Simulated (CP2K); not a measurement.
ScCu:

```
CELL_PARAMETERS angstrom
3.25600 0.00000 0.00000
0.00000 3.25600 0.00000
0.00000 0.00000 3.25600
ATOMIC_POSITIONS crystal
Cu 0.00000 0.00000 0.00000
Sc 0.50000 0.50000 0.50000
```

Base run:

```yaml
Program: CP2K 2026.2
Functional: LDA
Potentials_or_basis: POTENTIAL_UZH Cu GTH-PBE-q11, Sc GTH-PBE-q11; TZVP-MOLOPT-PBE-GTH basis
Density_cutoff: 9184 eV
k_mesh: 8 × 8 × 8
Occupations: fermi-dirac, width 0.05 eV
Spin: no spin polarisation
```

Its results: band gap on the k mesh none (metal or under the smearing width); pressure -7.2 GPa.

Question: After a change of settings the same cell gave: band gap on the k mesh none (metal or under the smearing width); pressure -3.8 GPa. Which change was it?
A. functional from LDA to r2SCAN
B. functional from LDA to optB88-vdW
C. functional from LDA to PBE

Answer: A.

Caveats: the potentials were made for another functional, which shifts forces and pressure; the basis of atomic orbitals isn't converged, which shifts pressures, moduli and gaps.

Cost: 7 timed runs behind this (inputs of 2 atoms) took 1.7 to 4.2 min of wall time each (median 1.9 min), on one thread of Arm Neoverse V2. For example: LDA single point, 1.7 min; r2SCAN single point, 4.2 min. Each time covers all that its run computed. The hosts were shared with other jobs.
